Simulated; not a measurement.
## Structures of KRb$_{2}$ScF$_{6}$: which is lowest?

Plane-wave DFT with scalar-relativistic PAW potentials, cutoff 420 eV, Γ-centred meshes chosen by cell and gap, Gaussian smearing with energies taken to zero width. Every cell was relaxed (cell and atoms) in a run of its own, within the symmetry of its start. Functional: PBE.

Relaxed structures (starts from databases or built by putting these elements on another compound's sites):
A. Fm-3m, 10 atoms in the computed cell, a = 9.176 Å; sites (symmetry × multiplicity) K m-3m × 4, Rb -43m × 8, Sc m-3m × 4, F 4m.m × 24; start: database
B. I4/m, 10 atoms in the computed cell, a = 6.423 Å, c = 9.278 Å; sites (symmetry × multiplicity) K 4/m.. × 2, Rb -4.. × 4, Sc 4/m.. × 2, F 4.. × 4 + m.. × 8; start: database

Problem. Rank them by energy. Could pressure change the order?

Solution.
```csv
structure,group,E − E(lowest) (meV/atom),V (Å³/atom),gap on mesh (eV)
B,I4/m,0.0,19.14,6.51
A,Fm-3m,8.9,19.32,6.38
```

B is lowest, 9 meV/atom under A. The lowest is also the densest of these, so pressure wouldn't bring one of the others in at first order. Other structures may lie lower than all of these, and vibrations aren't counted.

Time and hardware: of two timed runs behind this (PBE cell relaxation; inputs of 10 atoms), the shorter took 18 s of wall time and the longer 1.8 min, on one thread of Arm Neoverse V2. Launch command: `dft run input.yaml --threads 1 --pin off --max-ram 2560MiB --backend cpu --events-out ev --progress --plain --runs-dir out`. The hosts were shared, and the program was a development build.
